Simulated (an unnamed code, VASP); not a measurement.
**YMn6Sn6: VASP beside the unnamed code**

Aim: how closely do two programs agree when they are given the same cell, functional and k mesh? The two relaxations start from unlike cells of this crystal (the structure described is the unnamed code's start), so only their ends are compared.

Method: plane waves, with VASP 6.6.1 beside it; PBEsol with D3(BJ), in the unnamed code.

In doubt: warnings of the run leave room for a lower electronic state, so energies may not be the lowest and differences between runs may mislead.

### Step 1. The starting structure

The structure is hexagonal, space group P6/mmm (No. 191). Conventional cell: a = 5.688 Å, b = 5.688 Å, c = 9.173 Å, α = 90.00°, β = 90.00°, γ = 120.00°. Y has 8 Sn at 3.08 to 3.28 Å nearest. Nearest to Mn lie 6 Sn at 2.80 to 2.96 Å and 4 Mn at 2.84 Å. Sn has 6 Mn at 2.84 Å nearest. Nearest to Sn lie 6 Mn at 2.80 Å and 3 Sn at 3.28 Å and 3 Y at 3.28 Å. Nearest to Sn lie 6 Mn at 2.96 Å and 1 Sn at 3.01 Å and 1 Y at 3.08 Å. Farther neighbours are not listed.

### Step 2. The unnamed code: relaxation of cell and atoms, PBEsol with D3(BJ)

The unnamed code runs on its default PAW (the set named soft_2) files.

The relaxed volume is the usual yardstick between codes: in a stiff, nearly cubic crystal its relative difference is about their pressure difference at one cell divided by the bulk modulus.

Contents of input.yaml:

```yaml
crystal:
  lattice:
    - [5.6876392616, 0.0, 0.0]
    - [-2.8438196308, 4.9256400881, 0.0]
    - [0.0, 0.0, 9.17309658]
  atoms:
    - { symbol: "Y", position: [0.0, 0.0, 0.0] }
    - { symbol: Mn, position: [0.5, 0.0, 0.75310948], spin: 4.0 }
    - { symbol: Mn, position: [0.0, 0.5, 0.24689052], spin: -4.0 }
    - { symbol: Mn, position: [0.5, 0.0, 0.24689052], spin: -4.0 }
    - { symbol: Mn, position: [0.5, 0.5, 0.24689052], spin: -4.0 }
    - { symbol: Mn, position: [0.5, 0.5, 0.75310948], spin: 4.0 }
    - { symbol: Mn, position: [0.0, 0.5, 0.75310948], spin: 4.0 }
    - { symbol: Sn, position: [0.33333333, 0.66666667, 0.5] }
    - { symbol: Sn, position: [0.66666667, 0.33333333, 0.5] }
    - { symbol: Sn, position: [0.33333333, 0.66666667, 0.0] }
    - { symbol: Sn, position: [0.66666667, 0.33333333, 0.0] }
    - { symbol: Sn, position: [0.0, 0.0, 0.33572338] }
    - { symbol: Sn, position: [0.0, 0.0, 0.66427662] }
kpoints:
  mp_grid: { grid: [6, 6, 4] }
hamiltonian:
  xc: pbesol
  dispersion: d3bj
scf:
  occupations: { method: gaussian, width: 0.1 }
output:
  forces: true
  stress: true
  eigenvalues: true
  populations: true
magnetization:
  spin_polarized: true
relax:
  adjacent_minimum: "off"
  f_tol: 0.005
  max_steps: 60
  cell: { stress_tol: 0.03 }
```

Launch:

```bash
$ dft run input.yaml --threads 4 --pin off --max-ram 16384MiB --backend cpu --events-out ev --progress --plain --runs-dir out
```

Numbers of over 12 decimals in the logs are rounded to 6 here.

What it wrote:

```text
Engine: dft, x86_64-unknown-linux-gnu
Pseudopotentials: kind: paw
Pseudopotential: Y, paw, valence charge 11, recommended cutoff 420 eV (normal), Y.paw
Pseudopotential: Mn, paw, valence charge 15, recommended cutoff 420 eV (normal), Mn.paw
Pseudopotential: Sn, paw, valence charge 14, recommended cutoff 420 eV (normal), Sn.paw
Functional definition: PBEsol
  exchange = pbesol_x
  correlation = pbesol_c
Crystal: 13 atoms, lattice volume = 256.987 Å³
Basis set: ecut = 420 eV, 5071 PW (Γ), exchange–correlation on 80×80×128 points (8 copies of the dense FFT grid, shifted against one another)
Bands: 126, of which v1, the nominal top of the filled ones, is band 93 counted from 1 (92 counted from 0)
Symmetry: 12 space group operations
Space group: P6mm (ITA 183), of the structure as read, at distance tolerance 6.4e-5 Å
Magnetic group: BNS 191.235 (UNI 1465), of the structure as read, at distance tolerance 6.4e-5 Å
k-points: 21 of 144 (time reversal used)
Non-local potential: Y, projectors of the file, l = 0: 3, l = 1: 2, l = 2: 2, l = 3: 1
Non-local potential: Mn, projectors of the file, l = 0: 3, l = 1: 2, l = 2: 3, l = 3: 1
Non-local potential: Sn, projectors of the file, l = 0: 2, l = 1: 2, l = 2: 2, l = 3: 2
PAW form: soft (Blöchl's): semilocal exchange-correlation on the pseudo side does not see the compensation charge
PAW frozen core: Y, regenerated for the run's functional, and the local potential with it (the file was generated under x = pbe(κ = 0.804, μ = 0.219515), c = pbe(β = 0.066725))
PAW frozen core: Mn, regenerated for the run's functional, and the local potential with it (the file was generated under x = pbe(κ = 0.804, μ = 0.219515), c = pbe(β = 0.066725))
PAW frozen core: Sn, regenerated for the run's functional, and the local potential with it (the file was generated under x = pbe(κ = 0.804, μ = 0.219515), c = pbe(β = 0.066725))
PAW one-centre angular grid: Y, 590 points (default); XC on 64 Gauss nodes
PAW one-centre angular grid: Mn, 590 points (default); XC on 64 Gauss nodes
PAW one-centre angular grid: Sn, 590 points (default); XC on 64 Gauss nodes
Initial density: superposition of atomic densities (chi_scale 0.1, normalization cell, long waves kept (reshape's long-wave potential 0.12 eV rms))
Starting moments: Σ|m| = 24 μB on 6 of 13 sites
Starting magnetic order: antiferromagnet; an inversion exchanges its spin sublattices: spin-degenerate at every k-point
Initial wavefunctions: pseudopotential atomic-orbital guess
Functional: x = pbesol(κ = 0.804, μ = 0.123457), c = pbesol(β = 0.046)
SCF iter   1: F=—  HF=-62710.134386 eV  |F-HF|=—  |Δ(HF+E_count)|=         —  Δρ=2.06e-2 (↑2.06e-2 ↓2.06e-2)  dr2=1.70e1  dr2_m=3.13e-1  M=0.001 μB ∫|m|=22.862 μB  β_m=0.30  ethr=3.10e-3  ⟨swp⟩=5.0  Hψ=19577  notcnv=0  defer=257
Mixer restart at iter 1: flushing history
preconditioner: auto → Kerker (q_TF=auto, 2.583 Å⁻¹)  [metal: Δε(μ)=0.007 eV  Ē_g=14.928 eV  σ=0.100 eV  W_gap=0.04  n_scr=72 (ndim 8)  ℏωp=26.9 eV  f_vac=0.000  D(μ)=11.37/eV (n_scr^D=98)]
spin=Collinear: Kerker preconditioning applied to the charge; magnetization (m = ρ↑ − ρ↓) channel mixes plain (no charge-response kernel on spin).
SCF iter   2: F=—  HF=-62709.494636 eV  |F-HF|=—  |Δ(HF+E_count)|=   6.40e-1  Δρ=1.42e-2 (↑1.42e-2 ↓1.42e-2)  dr2=9.72e0  dr2_m=1.71e-1  M=0.000 μB ∫|m|=22.655 μB  β_m=0.51  ethr=3.10e-3  ⟨swp⟩=2.0  Hψ=6467  notcnv=0  defer=949
SCF iter   3: F=—  HF=-62711.271056 eV  |F-HF|=—  |Δ(HF+E_count)|=    1.78e0  Δρ=1.27e-2 (↑1.26e-2 ↓1.27e-2)  dr2=3.24e0  dr2_m=2.76e-1  M=0.001 μB ∫|m|=21.793 μB  β_m=0.46  ethr=3.10e-3  ⟨swp⟩=2.3  Hψ=6411  notcnv=0  defer=955
SCF iter   4: F=—  HF=-62711.473343 eV  |F-HF|=—  |Δ(HF+E_count)|=   2.02e-1  Δρ=9.50e-3 (↑9.50e-3 ↓9.48e-3)  dr2=1.04e0  dr2_m=1.62e-1  M=0.000 μB ∫|m|=20.917 μB  β_m=0.63  ethr=1.75e-3  ⟨swp⟩=2.2  Hψ=6459  notcnv=0  defer=972
SCF iter   5: F=—  HF=-62711.280997 eV  |F-HF|=—  |Δ(HF+E_count)|=   1.92e-1  Δρ=8.97e-3 (↑8.90e-3 ↓8.97e-3)  dr2=4.22e-1  dr2_m=6.21e-2  M=0.001 μB ∫|m|=19.729 μB  β_m=0.88  ethr=5.65e-4  ⟨swp⟩=2.2  Hψ=7064  notcnv=0  defer=986
SCF iter   6: F=—  HF=-62711.437303 eV  |F-HF|=—  |Δ(HF+E_count)|=   1.56e-1  Δρ=3.15e-3 (↑3.15e-3 ↓3.04e-3)  dr2=4.41e-2  dr2_m=1.48e-2  M=-0.001 μB ∫|m|=19.714 μB  β_m=0.94  ethr=2.28e-4  ⟨swp⟩=2.0  Hψ=7476  notcnv=0  defer=1000
SCF iter   7: F=—  HF=-62711.458792 eV  |F-HF|=—  |Δ(HF+E_count)|=         —  Δρ=5.12e-3 (↑4.87e-3 ↓5.12e-3)  dr2=3.93e-3  dr2_m=5.80e-2  M=0.007 μB ∫|m|=19.048 μB  β_m=0.94  ethr=2.38e-5  ⟨swp⟩=2.2  Hψ=7754  notcnv=0  defer=1000
SCF iter   8: F=—  HF=-62711.448028 eV  |F-HF|=—  |Δ(HF+E_count)|=   1.08e-2  Δρ=1.29e-3 (↑9.68e-4 ↓1.29e-3)  dr2=1.50e-2  dr2_m=5.23e-4  M=-0.005 μB ∫|m|=18.833 μB  β_m=0.97  ethr=2.12e-6  ⟨swp⟩=2.7  Hψ=9619  notcnv=0  defer=1000
[...]
Internal energy: -62713.645551 eV  (E = F + TS)
E sigma→0 (E₀):  -62713.669241 eV
Entropy (-TS):   -0.047380 eV (-3.645 meV/atom)
Fermi energy:    16.000433 eV
--- Per-component energies (eV) ---
  E_band       = -1375.194116
  E_kinetic    = 3302.598143
  E_local      = -16313.426711  (includes V_loc(G=0)·N_el)
  E_nonlocal   = 1339.087848
  E_hartree    = 7988.590147
  E_xc         = -3138.318530
  E_vxc        = -1670.348394  (∫ρ·V_xc dr)
  E_paw        = -34811.299676  (= ΣΔE_a)
  E_vpaw       = -4010.285259  (= ΣTr[D̂ρ^β])
  E_aug_tail   = -0.000058  (compensation charges beyond the density's cutoff)
  E_ewald      = -21078.084190
  E_disp       = -5.668238  (pairwise vdW)
  E_core_change = 2.875713  (= ΣΔE_core)
  E_smearing   = -0.047380  (= −TS)
  E_closure    = 0.000000  (closes the sum)
  Σ components = -62713.692931   (vs F -62713.692931, Δ=0.00e0)
--- Forces (eV/Å), atoms counted from 1 ---
  atom   1  Y     -0.00000000     0.00000000     0.00005473
  atom   2  Mn     0.00000000     0.00000000     0.00077608
  atom   3  Mn     0.00000000     0.00000000    -0.00078812
  atom   4  Mn    -0.00000000    -0.00000000    -0.00078812
  atom   5  Mn     0.00000000    -0.00000000    -0.00078812
  atom   6  Mn    -0.00000000     0.00000000     0.00077608
  atom   7  Mn    -0.00000000    -0.00000000     0.00077608
  atom   8  Sn     0.00000000     0.00000000    -0.00000141
  atom   9  Sn     0.00000000    -0.00000000    -0.00000141
  atom  10  Sn     0.00000000    -0.00000000     0.00000007
  atom  11  Sn     0.00000000     0.00000000     0.00000007
  atom  12  Sn     0.00000000     0.00000000    -0.00049828
  atom  13  Sn     0.00000000     0.00000000     0.00048169
  max |Σ_I F_I| component: 6.57e-7 eV/Å
--- Stress (GPa, compression-positive) ---
       -0.009093       0.000000      -0.000000
        0.000000      -0.009093       0.000000
       -0.000000       0.000000       0.007238
  P = ⅓ Tr σ = -0.0036 GPa (-0.036 kbar)
--- Band table (eV; the first three rows and the last of 42) ---
  k-point 0 ↑: bands = [... 89 lower, 15.2699, 15.3406, 15.3406, 15.7277, 15.7277, 16.7965, 16.8602, 17.4607, ... 29 higher]
  k-point 1 ↑: bands = [... 89 lower, 15.2694, 15.3299, 15.3299, 15.9307, 15.9307, 16.7965, 16.9867, 17.4600, ... 29 higher]
  k-point 2 ↑: bands = [... 89 lower, 15.2688, 15.3189, 15.3189, 16.2430, 16.2430, 16.7965, 17.2381, 17.4594, ... 29 higher]
  k-point 20 ↓: bands = [... 89 lower, 15.5292, 15.9372, 16.1988, 16.1988, 16.5045, 16.5045, 16.5711, 17.0912, ... 29 higher]
--- Relaxed structure (6 steps of the walk, 6 accepted, 1 SCFs on fresh bases) ---
  F+E_penalty+E_count = -62713.69293104 eV   max|allowed force component| = 7.881e-4 eV/Å   (the final SCF, on the basis selected at the relaxed cell)
  cell:  # Å, volume = 215.0396 Å³
    - [5.333640, 0.0, 0]
    - [-2.666820, 4.619067, 0]
    - [0, 0.0, 8.728517]
  atoms:
    - { symbol: Y, position: [0, 0, -1.2691990783358254e-6] }
    - { symbol: Mn, position: [0.500000, 0, 0.752429] }
    - { symbol: Mn, position: [-5.551115123125783e-17, 0.5, 0.247571] }
    - { symbol: Mn, position: [0.500000, 0, 0.247571] }
    - { symbol: Mn, position: [0.5, 0.5, 0.247571] }
    - { symbol: Mn, position: [0.5, 0.5, 0.752429] }
    - { symbol: Mn, position: [-5.551115123125783e-17, 0.5, 0.752429] }
    - { symbol: Sn, position: [0.333333, 0.666667, 0.500000] }
    - { symbol: Sn, position: [0.666667, 0.333333, 0.500000] }
    - { symbol: Sn, position: [0.333333, 0.666667, 2.3133936977010003e-7] }
    - { symbol: Sn, position: [0.666667, 0.333333, 2.3133936977010003e-7] }
    - { symbol: Sn, position: [0, 0, 0.336024] }
    - { symbol: Sn, position: [0, 0, 0.663974] }
--- Löwdin populations: 13 sites ---
  site symbol       q [e]    m [muB]
     0      Y     10.9895    -0.0000
     1     Mn     14.5722     2.3386
     2     Mn     14.5722    -2.3386
     3     Mn     14.5722    -2.3386
     4     Mn     14.5722    -2.3386
     5     Mn     14.5722     2.3386
     6     Mn     14.5722     2.3386
     7     Sn     14.1842    -0.0000
     8     Sn     14.1842    -0.0000
     9     Sn     14.2733     0.0000
    10     Sn     14.2733     0.0000
    11     Sn     14.2909     0.1883
    12     Sn     14.2909    -0.1883
  spilling = 0.005840 (of n_electrons = 185.000000)
```

It took 7.5 min on 4 threads of Intel Xeon Platinum 8259CL at 2.50GHz (Skylake/Cascade Lake), shared host; peak memory 1.8 GiB.

(Continued in part 2 of 2.)

[Lines on the potential files, build, host, timing and source positions are cut from VASP's logs without a mark.]

[Logs are printed without paths, hosts, clocks, repeated set-up lines and the standing remarks that a program may print on its own settings, such as how far it seeks lower states.]

[Hosts, paths, dates, database ids (printed as entryN), source tags and the programs' standing remarks are cut or masked in the printed files.]

[VASP runs that did not converge can be left out without a line of their own.]
